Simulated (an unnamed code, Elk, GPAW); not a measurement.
Ti3Si: 3 runs at one level of theory

```
CELL_PARAMETERS angstrom
0.00000 3.14436 3.14436
3.14436 0.00000 3.14436
3.14436 3.14436 0.00000
ATOMIC_POSITIONS crystal
Ti 0.00000 0.00000 0.00000
Ti 0.25000 0.25000 0.25000
Ti 0.75000 0.75000 0.75000
Si 0.50000 0.50000 0.50000
```

The cell comes from a database or a generator and needn't be the stable form of this composition.

Alike in all runs: task equation of state; functional PBEsol; k mesh 7 × 7 × 7; occupations fermi-dirac, width 0.05 eV; no spin polarisation; no spin-orbit coupling.

```tsv
program and potentials	plane-wave cutoff (eV)	notes	equilibrium volume (Å³/atom)	bulk modulus (GPa)
unnamed code, all-electron LAPW, scalar-relativistic	-	-	14.97	141.9
GPAW, PAW data sets generated for this functional	600	-	15.04	141.5
Elk, all-electron APW+lo, large basis	-	-	14.97	142.4
```

The equilibrium volume spans 14.97 (unnamed code, all-electron LAPW, scalar-relativistic) to 15.04 Å³/atom (GPAW, PAW data sets generated for this functional), with all-electron results at 14.97. The bulk modulus spans 141.5 (GPAW, PAW data sets generated for this functional) to 142.4 GPa (Elk, all-electron APW+lo, large basis), with all-electron results at 141.9 to 142.4. For a metal such a mesh isn't converged, which the comparison doesn't need.

The functional is the same throughout but for its coding, so the spread measures potentials, basis and numerics; runs on potential files found faulty are left out.

Wall times with 4 atoms in the input: PBEsol equation of state in the unnamed code, 56 s on 2 threads of Arm Neoverse V2. The hosts were shared, so the times are rough. The unnamed code was a development build.
